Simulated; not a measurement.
# TiRu: the cost of one run

Computed with an electronic-structure code (DFT PBEsol, scalar-relativistic, unless a step's input says otherwise).

### Step 1. The system as given

Symmetry: Pm-3m, No. 221, cubic system. Conventional cell: a = 3.067 Å, b = 3.067 Å, c = 3.067 Å, α = 90.00°, β = 90.00°, γ = 90.00°. Ti (site symmetry m-3m) is surrounded by 8 Ru at 2.66 Å. Ru (site symmetry m-3m) is surrounded by 8 Ti at 2.66 Å.

As a file:

```
Ti Ru
1.0
     3.06700    0.00000    0.00000
     0.00000    3.06700    0.00000
     0.00000    0.00000    3.06700
Ti Ru
1 1
Direct
  0.50000 0.50000 0.50000
  0.00000 0.00000 0.00000
```

Atoms are numbered in the order of the input: Ti1, Ru2.

### Step 2. The deformed structure

Space group Pm-3m before, P4/mmm after.

### Step 3. All-electron LAPW

input.yaml

```yaml
crystal:
  lattice:
    - [3.12834, 0.0, 0.0]
    - [0.0, 3.12834, 0.0]
    - [0.0, 0.0, 3.067]
  atoms:
    - { symbol: Ti, position: [0.5, 0.5, 0.5] }
    - { symbol: Ru, position: [0.0, 0.0, 0.0] }
kpoints:
  mp_grid: { grid: [12, 12, 12] }
  band_path:
    path:
      - [0.0, 0.0, 0.0]
      - [0.0, 0.5, 0.0]
      - [0.5, 0.5, 0.0]
      - [0.0, 0.0, 0.0]
      - [0.0, 0.0, 0.5]
      - [0.0, 0.5, 0.5]
      - [0.5, 0.5, 0.5]
      - [0.0, 0.0, 0.5]
      - [0.0, 0.5, 0.0]
    npoints: 5
scf:
  occupations: { method: fermi_dirac, width: 0.05 }
hamiltonian:
  xc: pbesol
  pseudopotentials: { kind: all_electron, lapw: { basis_error: 0.0005 } }
output:
  forces: true
  stress: true
  eigenvalues: true
```

The run is started by

```bash
$ dft run input.yaml --threads 1 --pin off --max-ram 3072MiB --backend cpu --events-out ev --progress --plain --runs-dir out
```

Q: Estimate wall time and peak memory on 1 thread of Arm Neoverse V2, shared host.

About 58 s, with a peak of 0.72 GiB.
